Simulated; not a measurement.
# Zr (P6_3/mmc): notebook, part 2 of 2

## (3) Single point, LDA, 21.88 Å³/atom (volume scaled by 0.94)

input.yaml reads:

```yaml
crystal:
  lattice:
    - [3.1660223034, 0.0, 0.0]
    - [-1.5830111517, 2.7418557436, 0.0]
    - [0.0, 0.0, 5.0419297016]
  atoms:
    - { symbol: Zr, position: [0.6666666667, 0.3333333333, 0.75] }
    - { symbol: Zr, position: [0.3333333333, 0.6666666667, 0.25] }
hamiltonian:
  xc: lda
  pseudopotentials: { kind: paw }
kpoints:
  mp_grid: { grid: [9, 9, 5] }
scf:
  occupations: { method: fermi_dirac, width: 0.05 }
output:
  forces: true
  stress: true
  eigenvalues: true
  write_density: true
  write_potential: true
  elf: true
  volumetric_format: npy
```

Potentials or basis: built-in PAW.

On the command line:

```sh
dft run input.yaml --threads 2 --pin off --max-ram 5632MiB --backend cpu --events-out ev --progress --plain --runs-dir out
```

Output:

```text
Warning: RAYON_NUM_THREADS=2 ignored (pool sized by the plan → 2); use --threads N
Engine: dft, x86_64-unknown-linux-gnu
Pseudopotentials: kind: paw
Pseudopotential: Zr, paw, valence charge 12, recommended cutoff 420 eV (normal), Zr.paw
Functional definition: SPW92
  exchange = slater_x
  correlation = pw_c
Crystal: 2 atoms, lattice volume = 43.768 Å³
Basis set: ecut = 420 eV, 845 PW (Γ)
Bands: 16, of which v1, the nominal top of the filled ones, is band 12 counted from 1 (11 counted from 0)
Symmetry: 24 space group operations
Space group: P63/mmc (ITA 194), of the structure as read, at distance tolerance 3.5e-5 Å
k-points: 36 of 405
Non-local potential: Zr, projectors of the file, l = 0: 3, l = 1: 2, l = 2: 2, l = 3: 2
PAW form: soft (Blöchl's): semilocal exchange-correlation on the pseudo side does not see the compensation charge
PAW frozen core: Zr, regenerated for the run's functional, and the local potential with it (the file was generated under x = pbe(κ = 0.804, μ = 0.2195149727645171), c = pbe(β = 0.06672455060314922))
PAW one-centre angular grid: Zr, 590 points (default); XC on 64 Gauss nodes
Initial density: superposition of atomic densities (neutral atoms: chi_scale 0, normalization atom), corrected by the library's trained network
Initial wavefunctions: pseudopotential atomic-orbital guess
Functional: x = slater, c = lda
SCF iter   1: F=—  HF=-8154.938236 eV  |F-HF|=—  |Δ(HF+E_count)|=         —  Δρ=5.69e-3  dr2=3.73e-3  ethr=1.77e-3  ⟨swp⟩=5.0  Hψ=2461  notcnv=0
preconditioner: auto → none  [metal: Δε(μ)=0.027 eV  Ē_g=3.290 eV  σ=0.050 eV  W_gap=0.13  n_scr=8 (ndim 8)  ℏωp=15.9 eV  f_vac=0.000  D(μ)=2.15/eV (n_scr^D=22)  sad-step TF]
SCF iter   2: F=—  HF=-8154.937324 eV  |F-HF|=—  |Δ(HF+E_count)|=   9.12e-4  Δρ=3.24e-3  dr2=1.29e-3  ethr=1.55e-5  ⟨swp⟩=2.2  Hψ=1185  notcnv=0
SCF iter   3: F=—  HF=-8154.937426 eV  |F-HF|=—  |Δ(HF+E_count)|=   1.02e-4  Δρ=4.74e-4  dr2=5.82e-5  ethr=5.36e-6  ⟨swp⟩=2.1  Hψ=973  notcnv=0
SCF iter   4: F=—  HF=-8154.937403 eV  |F-HF|=—  |Δ(HF+E_count)|=   2.34e-5  Δρ=1.41e-4  dr2=3.69e-6  ethr=2.42e-7  ⟨swp⟩=2.0  Hψ=892  notcnv=0
SCF iter   5: F=—  HF=-8154.937402 eV  |F-HF|=—  |Δ(HF+E_count)|=   1.82e-7  Δρ=3.18e-5  dr2=2.22e-7  ethr=1.54e-8  ⟨swp⟩=2.0  Hψ=926  notcnv=0
SCF iter   6: F=-8154.937402 eV  HF=-8154.937402 eV  |F-HF|=7.90e-9  |Δ(HF+E_count)|=   9.55e-8  Δρ=7.32e-6  dr2=1.07e-8  ethr=4.17e-10  ⟨swp⟩=6.9  Hψ=3186  notcnv=0
SCF 1 converged in 6 iterations: F = -8154.937402 eV  dr2 = 1.07e-8
SCF converged after 6 iterations
Free energy (F): -8154.937402 eV
Harris-Foulkes:  -8154.937402 eV  (|F-HF|=7.90e-9)
Internal energy: -8154.919780 eV  (E = F + TS)
E sigma→0 (E₀):  -8154.928591 eV
Entropy (-TS):   -0.017622 eV (-8.811 meV/atom)
Fermi energy:    14.771147 eV
--- Per-component energies (eV) ---
  E_band       = -172.666026
  E_kinetic    = 669.319548
  E_local      = -1205.502107  (includes V_loc(G=0)·N_el)
  E_nonlocal   = 170.178289
  E_hartree    = 371.683351
  E_xc         = -321.524532
  E_vxc        = -381.981252  (∫ρ·V_xc dr)
  E_paw        = -5698.966220  (= ΣΔE_a)
  E_vpaw       = -168.044430  (= ΣTr[D̂ρ^β])
  E_aug_tail   = 0.000047  (compensation charges beyond the density's cutoff)
  E_ewald      = -2140.848957
  E_core_change = 0.740802  (= ΣΔE_core)
  E_smearing   = -0.017622  (= −TS)
  E_closure    = -0.000000  (closes the sum)
  Σ components = -8154.937402   (vs F -8154.937402, Δ=0.00e0)
--- Forces (eV/Å), atoms counted from 1 ---
  atom   1  Zr     0.00000000     0.00000000    -0.00000000
  atom   2  Zr    -0.00000000    -0.00000000     0.00000000
  max |Σ_I F_I| component: 5.55e-17 eV/Å
--- Stress (GPa, compression-positive) ---
       -0.780462      -0.000000       0.000000
        0.000000      -0.780462       0.000000
        0.000000       0.000000       0.715282
  P = ⅓ Tr σ = -0.2819 GPa (-2.819 kbar)
--- Band table (eV; the first three rows and the last of 36) ---
  k-point 0: bands = ["-33.8292", "-33.6266", "-12.5257", "-11.4632", "-11.4632", "-11.2905", "-11.2905", "-11.2851", "9.0150", "11.5520", "15.5982", "15.5982", "15.7738", "16.2618", "16.3511", "16.3511"]
  k-point 1: bands = ["-33.8102", "-33.6463", "-12.4153", "-11.4469", "-11.4469", "-11.4129", "-11.3072", "-11.3072", "9.3695", "11.5493", "15.4497", "15.4497", "15.5102", "15.6346", "16.0986", "16.0986"]
  k-point 2: bands = ["-33.7602", "-33.6976", "-12.1192", "-11.7370", "-11.4040", "-11.4040", "-11.3507", "-11.3507", "10.2832", "11.2242", "14.8487", "14.9745", "15.4028", "15.4028", "15.6584", "15.6584"]
  k-point 35: bands = ["-33.6035", "-33.6035", "-12.2306", "-12.2306", "-12.0263", "-11.9031", "-11.5009", "-11.5009", "13.1842", "13.2044", "13.2044", "13.5742", "14.8331", "14.8331", "16.6384", "17.3012"]
```

Wall time 3.1 s (2 threads of AMD EPYC, shared host); peak memory 0.37 GiB.

Results:

```yaml
Free_energy: -8154.9374 eV
Pressure: -0.3 GPa
Band_gap_on_the_k_mesh: none (metal or under the smearing width)
```

Caveat: the PAW data sets come from PBE, with cores solved anew for the run's functional, which leaves a small shift of forces and pressure.

## (4) Single point, LDA, 22.35 Å³/atom (volume scaled by 0.96)

Changes to input.yaml since step 3:

```diff
@@ -2,5 +2,5 @@
   lattice:
-    - [3.1660223034, 0.0, 0.0]
-    - [-1.5830111517, 2.7418557436, 0.0]
-    - [0.0, 0.0, 5.0419297016]
+    - [3.1883189697, 0.0, 0.0]
+    - [-1.5941594848, 2.7611652231, 0.0]
+    - [0.0, 0.0, 5.0774374186]
   atoms:
@@ -19,5 +19 @@
   eigenvalues: true
-  write_density: true
-  write_potential: true
-  elf: true
-  volumetric_format: npy
```

On the command line:

```sh
dft run input.yaml --threads 2 --pin off --max-ram 5632MiB --backend cpu --events-out ev --progress --plain --runs-dir out
```

Wall time 2.1 s (2 threads of AMD EPYC, shared host); peak memory 0.37 GiB.

Results (log left out):

| Quantity | Value |
| --- | --- |
| Free energy | -8154.9295 eV |
| Pressure | -2.4 GPa |
| Band gap on the k mesh | none (metal or under the smearing width) |

Caveat: the PAW data sets come from PBE, with cores solved anew for the run's functional, which leaves a small shift of forces and pressure.

## (5) Single point, LDA, 22.82 Å³/atom (volume scaled by 0.98)

Changes to input.yaml since step 4:

```diff
@@ -2,5 +2,5 @@
   lattice:
-    - [3.1883189697, 0.0, 0.0]
-    - [-1.5941594848, 2.7611652231, 0.0]
-    - [0.0, 0.0, 5.0774374186]
+    - [3.2103080712, 0.0, 0.0]
+    - [-1.6051540356, 2.7802083436, 0.0]
+    - [0.0, 0.0, 5.112455335]
   atoms:
```

On the command line:

```sh
dft run input.yaml --threads 2 --pin off --max-ram 5632MiB --backend cpu --events-out ev --progress --plain --runs-dir out
```

Run time: 1.8 s. Hardware: 2 threads of AMD EPYC, shared host; peak memory 0.37 GiB.

The run converged. Its results:

```
Free energy            : -8154.9099 eV
Pressure               : -4.3 GPa
Band gap on the k mesh : none (metal or under the smearing width)
```

Caveat: the PAW data sets come from PBE, with cores solved anew for the run's functional, which leaves a small shift of forces and pressure.

## (6) Single point, LDA, 23.28 Å³/atom

Changes to input.yaml since step 5:

```diff
@@ -2,5 +2,5 @@
   lattice:
-    - [3.2103080712, 0.0, 0.0]
-    - [-1.6051540356, 2.7802083436, 0.0]
-    - [0.0, 0.0, 5.112455335]
+    - [3.232, 0.0, 0.0]
+    - [-1.616, 2.798994105, 0.0]
+    - [0.0, 0.0, 5.147]
   atoms:
```

Potentials or basis: built-in PAW.

On the command line:

```sh
dft run input.yaml --threads 2 --pin off --max-ram 5632MiB --backend cpu --events-out ev --progress --plain --runs-dir out
```

Wall time 2.6 s (2 threads of AMD EPYC, shared host); peak memory 0.37 GiB.

The run converged. Its results:

- Free energy: -8154.8796 eV
- Pressure: -6.1 GPa
- Band gap on the k mesh: none (metal or under the smearing width)

Caveat: the PAW data sets come from PBE, with cores solved anew for the run's functional, which leaves a small shift of forces and pressure.

## (7) Single point, LDA, 23.75 Å³/atom (volume scaled by 1.02)

Changes to input.yaml since step 6:

```diff
@@ -2,5 +2,5 @@
   lattice:
-    - [3.232, 0.0, 0.0]
-    - [-1.616, 2.798994105, 0.0]
-    - [0.0, 0.0, 5.147]
+    - [3.2534045973, 0.0, 0.0]
+    - [-1.6267022986, 2.81753103, 0.0]
+    - [0.0, 0.0, 5.1810870861]
   atoms:
```

On the command line:

```sh
dft run input.yaml --threads 2 --pin off --max-ram 5632MiB --backend cpu --events-out ev --progress --plain --runs-dir out
```

Run time: 2.2 s. Hardware: 2 threads of AMD EPYC, shared host; peak memory 0.37 GiB.

Results (log left out):

* Free energy: -8154.8395 eV
* Pressure: -7.7 GPa
* Band gap on the k mesh: none (metal or under the smearing width)

Caveat: the PAW data sets come from PBE, with cores solved anew for the run's functional, which leaves a small shift of forces and pressure.

## (8) Single point, LDA, 24.21 Å³/atom (volume scaled by 1.04)

Changes to input.yaml since step 7:

```diff
@@ -2,5 +2,5 @@
   lattice:
-    - [3.2534045973, 0.0, 0.0]
-    - [-1.6267022986, 2.81753103, 0.0]
-    - [0.0, 0.0, 5.1810870861]
+    - [3.2745311931, 0.0, 0.0]
+    - [-1.6372655966, 2.8358271987, 0.0]
+    - [0.0, 0.0, 5.2147314515]
   atoms:
```

On the command line:

```sh
dft run input.yaml --threads 2 --pin off --max-ram 5632MiB --backend cpu --events-out ev --progress --plain --runs-dir out
```

Run time: 2.5 s. Hardware: 2 threads of AMD EPYC, shared host; peak memory 0.35 GiB.

Results (log left out):

```yaml
Free_energy: -8154.7904 eV
Pressure: -9.2 GPa
Band_gap_on_the_k_mesh: none (metal or under the smearing width)
```

Caveat: the PAW data sets come from PBE, with cores solved anew for the run's functional, which leaves a small shift of forces and pressure.

## (9) Single point, LDA, 24.68 Å³/atom (volume scaled by 1.06)

Changes to input.yaml since step 8:

```diff
@@ -2,5 +2,5 @@
   lattice:
-    - [3.2745311931, 0.0, 0.0]
-    - [-1.6372655966, 2.8358271987, 0.0]
-    - [0.0, 0.0, 5.2147314515]
+    - [3.2953886421, 0.0, 0.0]
+    - [-1.647694321, 2.8538902793, 0.0]
+    - [0.0, 0.0, 5.247947197]
   atoms:
```

Potentials or basis: built-in PAW.

On the command line:

```sh
dft run input.yaml --threads 2 --pin off --max-ram 5632MiB --backend cpu --events-out ev --progress --plain --runs-dir out
```

Wall time 1.7 s (2 threads of AMD EPYC, shared host); peak memory 0.38 GiB.

Results (log left out):

```yaml
Free_energy: -8154.7332 eV
Pressure: -10.5 GPa
Band_gap_on_the_k_mesh: none (metal or under the smearing width)
```

Caveat: the PAW data sets come from PBE, with cores solved anew for the run's functional, which leaves a small shift of forces and pressure.

## (10) Equation of state, LDA

No new run: the results of the series are fitted here.

Results:

| Quantity | Value |
| --- | --- |
| Equilibrium volume | 21.82 Å³/atom (rough: see the caveat) |
| Bulk modulus at fixed shape and positions | 105 GPa (rough) |

Energy against volume, from the lowest point:
| volume (Å³/atom) | energy (meV/atom) |
| --- | --- |
| 21.884 | 0.00 |
| 22.350 | 3.94 |
| 22.815 | 13.74 |
| 23.281 | 28.91 |
| 23.746 | 48.97 |
| 24.212 | 73.50 |
| 24.678 | 102.11 |

Caveat: the minimum lies near or beyond the end of the volumes run; the cell was scaled at fixed shape and fractional positions, which overstates the stiffness of a crystal with free parameters, most of all of layers and chains.
